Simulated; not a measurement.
The system is CrWN2.

```
W Cr N
1.0
     1.42846    0.82472    5.32955
    -1.42846    0.82472    5.32955
     0.00000   -1.64944    5.32955
W Cr N
1 1 2
Direct
  0.00161 0.00161 0.00161
  0.16791 0.16791 0.16791
  0.75263 0.75263 0.75263
  0.58305 0.58305 0.58305
```

The cell comes from a database or a generator and needn't be the stable form of this composition.

Alike in all runs: program unnamed; functional PBE; potentials or basis built-in PAW; cutoff 420 eV (not typed: the program's choice for these potentials); k mesh 9 × 9 × 9; occupations fermi-dirac, width 0.05 eV.

Starts and where they ended:

```csv
start,free energy over the lowest (meV/atom),net moment (μB),site or absolute moments (μB),gap
"collinear spin, ferromagnetic start of up to 1.5 μB; fixed moment 1.5",0.0,1.50,"W +0.01; Cr +1.29; N -0.01, +0.01",-
"collinear spin, ferromagnetic start of up to 3 μB; fixed moment 3",18.6,3.00,"W +0.12; Cr +2.31; N +0.01, +0.04",-
"collinear spin, program default start; fixed moment 0",10.9,0.00,-,-
"collinear spin, ferromagnetic start of up to 6 μB; fixed moment 6",1040.0,6.00,"W +0.95; Cr +3.06; N +0.16, +0.24",-
"collinear spin, ferromagnetic start of up to 2.2 μB; fixed moment 2.2",0.7,2.20,"W +0.03; Cr +1.83; N +0.00, +0.02",-
"collinear spin, ferromagnetic start of up to 3.8 μB; fixed moment 3.8",84.2,3.80,"W +0.22; Cr +2.74; N +0.03, +0.08",-
"collinear spin, ferromagnetic start of up to 0.8 μB; fixed moment 0.8",5.6,0.80,"W +0.01; Cr +0.69; N -0.00, +0.01",-
"collinear spin, ferromagnetic start of up to 4.5 μB; fixed moment 4.5",304.0,4.50,"W +0.42; Cr +2.91; N +0.07, +0.13",-
```

All polarised runs hold their moment fixed, so the table maps the energy against it. A still lower state may exist.

Caveats: the total moment is fixed, so each spin has its own Fermi level; a cell with one magnetic atom can't hold antiferromagnetic order, which such compounds often take (some runs).

Time and hardware: 8 timed runs behind this (PBE single point; inputs of 4 atoms) needed 6.3 to 21 s of wall time each (median 15 s), on 2 threads of Arm Neoverse V2. Launch command: `dft run input.yaml --threads 2 --pin off --max-ram 5632MiB --backend cpu --events-out ev --progress --plain --runs-dir out`. The hosts were shared, and the program was a development build.
